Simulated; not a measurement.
# SnTe: the effect of functional

The system is SnTe.

```
Te Sn
1.0
     3.87849    0.00000    0.00000
     0.00000    3.87849    0.00000
     0.00000    0.00000    3.87849
Te Sn
1 1
Direct
  0.50000 0.50000 0.50000
  0.00000 0.00000 0.00000
```

Measurements of this composition are mostly on another form, of space group No. 225.

The cell isn't the ideal one: volume scaled by 0.98.

Alike in all runs:

| Quantity | Value |
| --- | --- |
| Program | unnamed code |
| Task | single point |
| Potentials or basis | all-electron LAPW, scalar-relativistic |
| Cutoff | 155 eV (chosen from the basis error) |
| Basis error allowed | 0.001 eV/atom |
| k mesh | 7 × 7 × 7 |
| Occupations | fermi-dirac, width 0.05 eV |
| Spin | no spin polarisation |

| functional | pressure (GPa) |
| --- | --- |
| LDA | -4.2 |
| PBEsol | -3.2 |
| r2SCAN | ? |

**Question.** What does the run with functional r2SCAN give?

**Answer.** Pressure -0.6 GPa.

Runs at the PBE level aren't shown here.

Wall time of the runs with 2 atoms in the input: LDA single point, 2.9 s; PBEsol single point, 3.1 s; r2SCAN single point, 5 s. They ran on one thread of Intel Xeon 6975P-C (Granite Rapids). This isn't a like-for-like benchmark. The hosts were shared, and the program was a development build.
